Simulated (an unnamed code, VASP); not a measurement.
One calculation of Ni, two programs

```
Ni
1.0
     2.76743    0.00000    0.00000
     0.00000    2.76743    0.00000
     0.00000    0.00000    2.76743
Ni
2
Cartesian
  0.0000 0.0000 0.0000
  1.3837 1.3837 1.3837
```

Alike in both runs: task single point; functional LDA; k mesh 11 × 11 × 11; occupations fermi-dirac, width 0.05 eV; no spin polarisation.

```csv
,VASP,unnamed code
version,VASP 6.6.1,unnamed code
potentials or method,"VASP PAW LDA potentials, release 64 (Ni)","PAW with the unnamed code's default frozen-core files, scalar-relativistic"
plane-wave cutoff (eV),520,420
valence electrons in the cell,20,36
```

|  | VASP | unnamed code | unnamed code less VASP |
| --- | --- | --- | --- |
| pressure (GPa) | -12.0 | -12.0 | -0.07 |

The two sets of potentials don't hold the same shells in valence.

Caveats: the run has no spin polarisation. Spin polarisation is off, so any magnetic state and its effect on volume and gap are missing.

Cost of the runs:

- unnamed code: 2.2 s of wall time on 1 thread of an Arm Neoverse V1, started by `dft run input.yaml --threads 1 --pin off --max-ram 3072MiB --backend cpu --events-out ev --progress --plain --runs-dir out`.

Each time is that of a single run on a host shared with other jobs, which can slow it. A run may also have computed things that aren't shown. The unnamed code was a development build.
